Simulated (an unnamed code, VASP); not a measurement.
**Ga2S3 in VASP and in the unnamed code**

INCAR

```
  ALGO = Fast
  EDIFF = 1E-6
  ENCUT = 520
  ISIF = 2
  ISMEAR = 0
  LASPH = True
  LCHARG = False
  LREAL = False
  LWAVE = False
  NBANDS = 30
  NELM = 100
  PREC = Accurate
  SIGMA = 0.1
```

The input KPOINTS:

```
k-points
0
Gamma
  6 6 6
```

Contents of POSCAR:

```
Ga2S3
1.0
   -1.8363377600      5.5706192800      2.6730524600
    1.8363377600     -5.5706192800      2.6730524600
    1.8363377600      5.5706192800     -2.6730524600
Ga S
2 3
Direct
    0.1664207900      0.0073656600      0.1590551300
    0.8483105300      0.0073656600      0.8409448700
    0.9074766600      0.2417238300      0.6657528300
    0.5759710000      0.2417238300      0.3342471700
    0.2518200300      0.2518200300      0.0000000000
```

Input for the unnamed code:

```yaml
crystal:
  lattice:
    - [-1.83633776, 5.57061928, 2.67305246]
    - [1.83633776, -5.57061928, 2.67305246]
    - [1.83633776, 5.57061928, -2.67305246]
  atoms:
    - { symbol: Ga, position: [0.16642079, 0.00736566, 0.15905513] }
    - { symbol: Ga, position: [0.84831053, 0.00736566, 0.84094487] }
    - { symbol: S, position: [0.90747666, 0.24172383, 0.66575283] }
    - { symbol: S, position: [0.575971, 0.24172383, 0.33424717] }
    - { symbol: S, position: [0.25182003, 0.25182003, 0.0] }
basis:
  ecutwfc: 420
kpoints:
  mp_grid: { grid: [6, 6, 6] }
hamiltonian:
  xc: lda
scf:
  occupations: { method: gaussian, width: 0.1 }
output:
  forces: true
  stress: true
  eigenvalues: true
```

Measurements of this composition are mostly on another form, of space group No. 9.

Alike in both runs: task single point; functional LDA; k mesh 6 × 6 × 6; occupations gaussian, width 0.1 eV; no spin polarisation.

|  | VASP | unnamed code |
| --- | --- | --- |
| version | VASP 6.6.1 | unnamed code |
| potentials or method | VASP PAW LDA potentials, release 64 (Ga_d, S) | scalar-relativistic, plane waves, PAW |
| plane-wave cutoff (eV) | 520 | 420 |
| valence electrons in the cell | 44 | 44 |

```tsv
	VASP	unnamed code	unnamed code less VASP
gap on the k mesh at the Fermi level (eV)	1.28	1.25	-0.031
least direct gap on the mesh (eV)	1.41	1.38	-0.031
pressure (GPa)	-2.4	-2.5	-0.07
largest component of the traceless stress (GPa)	0.12	0.12	+0.002
rms of the force components (eV/Å)	0.019	0.022	+0.0035
```

Atom by atom the forces differ by 0.005 eV/Å (rms over components).

A k mesh can miss the band edges. As with any semilocal functional, this LDA gap is likely too small.
